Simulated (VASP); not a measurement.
**KNbO3: electron localisation function with PBE**

Crystal: KNbO3.

```
CELL_PARAMETERS angstrom
3.99600 0.00000 0.00000
0.00000 3.99600 0.00000
0.00000 0.00000 4.06300
ATOMIC_POSITIONS crystal
Nb 0.50000 0.50000 0.50000
K 0.00000 0.00000 0.01800
O 0.00000 0.50000 0.54000
O 0.50000 0.00000 0.54000
O 0.50000 0.50000 0.04400
```

Measurements of this composition are mostly on another form, of space group No. 38.

| Property | Result |
| --- | --- |
| Program | VASP 6.6.1 |
| Task | electron localisation function |
| Functional | PBE |
| Potentials or basis | VASP PAW PBE potentials, release 64 (Nb_sv, K_sv, O) |
| Cutoff | 520 eV |
| k mesh | 7 × 7 × 7 |
| Occupations | gaussian, width 0.02 eV |
| Spin | no spin polarisation |
| Further INCAR settings | ALGO = Normal; EDIFF = 1e-06 |

```yaml
Pressure: 3.2 GPa
Largest_force: 0.189 eV/Å
Band_gap_on_the_k_mesh: 1.66 eV, indirect (least direct gap 2.43 eV)
```

Forces in eV/Å, atoms in the order of the input:
```
Nb   0.000  0.000  0.189
K    0.000  0.000 -0.019
O    0.000  0.000 -0.020
O    0.000  0.000 -0.020
O    0.000  0.000 -0.130
```

Stress tensor (GPa, compression positive):
```
2.29 0.00 0.00
0.00 2.29 0.00
0.00 0.00 5.05
```

Levels at points of the mesh, in eV from the valence-band top:
```csv
k point,band 17,band 18,band 19,band 20,band 21,band 22,band 23,band 24
"(0.00, 0.00, 0.00)",-1.09,-0.98,-0.76,-0.76,1.66,2.32,2.32,5.54
```

It took 42 s on 1 thread of Intel(R) Xeon(R) Platinum 8488C (Sapphire Rapids), with other jobs on the host, peak memory 0.2 GiB.

Caveat: an odd mesh through Γ misses points on the zone boundary, where band edges often lie.
